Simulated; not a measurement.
CdTe: Na on a Cd site

All numbers are calculated (PBEsol, collinear spin where a state has unpaired electrons to hold, no spin-orbit coupling; PAW set soft_2, 420 eV, k-mesh 2×2×2 shifted by half a step), not measured.

The relaxed host crystal (Kohn–Sham gap 0.65 eV over the whole zone):

```
CELL_PARAMETERS angstrom
0.00000 3.24554 3.24554
3.24554 0.00000 3.24554
3.24554 3.24554 0.00000
ATOMIC_POSITIONS crystal
Cd 0.00000 0.00000 0.00000
Te 0.25000 0.25000 0.25000
```

Supercell of 32 atoms, rows of the matrix [[1,-3,1],[-3,1,1],[1,1,-3]] times the cell vectors; Na on a Cd site at (0.000, 0.000, 0.000) in fractions of the cell above. Atoms are relaxed at the host's cell; charged cells sit in a uniform background.

The defect was relaxed in the charges 0, -1. Distances from the Na atom (Å), by shell of the perfect crystal:

| shell | perfect crystal | state A | state B |
| --- | --- | --- | --- |
| 4 Te | 2.81 | 2.96 | 2.92 |

| state | moment of the cell (μB) | moment on Na (μB) | gap of the cell on the mesh (eV) | carriers |
| --- | --- | --- | --- | --- |
| A | 1.00 | 0.01 | 0.00 | in a band of the host or near its edge |
| B | 0.00 | 0.00 | 2.20 | none in the bands |

On this mesh the host's own supercell has a gap of 2.28 eV.

Task: Which state has which charge?

Result: A has charge 0; B has charge -1.

At charge 0 a carrier lies in a band of the host or at its edge (levels aligned by the semicore states), so it isn't shown to be bound to the defect (semilocal functionals spread carriers too far and can miss a bound one), and no level is taken from that state.

No formation energy is given for the neutral state, since the neutral cell holds a carrier in a band.

No transition between neighbouring charges can be given. Lowest charge for a Fermi level at mid gap: -1, at the conduction band bottom: -1 (among the charges 0, -1). With the Fermi level at the valence band top the state -1 costs 0.44 eV, and 0.12 eV with the Fermi level at mid gap, which lies 0.32 eV above the valence band top; atoms are taken from and to the elements' standard states.

Relaxed cell at charge -1:

```
CdTe Na_Cd charge -1
1.0
    -6.4911    6.4911   -6.4911
     6.4911   -6.4911   -6.4911
    -6.4911   -6.4911    6.4911
Na Cd Te
1 15 16
Direct
  0.0000 0.2500 0.7500
  0.7520 0.2500 0.0040
  0.5000 0.2500 0.2500
  0.2540 0.0020 0.7500
  0.2540 0.2500 0.5020
  0.0000 0.0020 0.0040
  0.7460 0.9960 0.2479
  0.5000 0.7500 0.7500
  0.4979 0.9960 0.4960
  0.2480 0.7521 0.9980
  0.0000 0.7500 0.2500
  0.7520 0.5040 0.7500
  0.7460 0.7479 0.4960
  0.5021 0.4980 0.9980
  0.2480 0.4980 0.2521
  0.0000 0.5040 0.5020
  0.0000 0.5098 0.7500
  0.7528 0.4999 0.9999
  0.4971 0.4972 0.2471
  0.2598 0.2500 0.7500
  0.2499 0.4999 0.5028
  0.0000 0.2500 0.0098
  0.7501 0.2500 0.2529
  0.5029 0.0001 0.7500
  0.5029 0.2500 0.5001
  0.2499 0.0028 0.9999
  0.0000 0.0001 0.2529
  0.7501 0.7529 0.7500
  0.7402 0.9902 0.4902
  0.4971 0.7471 0.9972
  0.2472 0.7471 0.2471
  0.0000 0.7529 0.5001
```

Caveats: semilocal functionals make gaps too small, which shifts levels too; small supercell, so energies and levels can be off by tenths of an eV; the atoms kept the symmetry of the start, so a distorted state could lie lower; the program doubts the potential alignment, as is usual in cells this small.

Cost: 6 of the runs behind this took 2 s to 4.3 min of wall time each (median 20 s), on 8 threads of Arm Neoverse V1. Among them: PBEsol cell relaxation (2 atoms), 4 s; PBEsol phonon run, 13 s; PBEsol single point (32 atoms), 27 s; PBEsol relaxation (2 runs, 32 atoms), 70 s to 4.3 min each. Launch command: `dft run input.yaml --threads 8 --pin off --max-ram 16384MiB --backend cpu --events-out ev --progress --plain --runs-dir out`. The times give a sense of scale, and aren't a controlled comparison. The machines were shared with other jobs. The program was a development build.
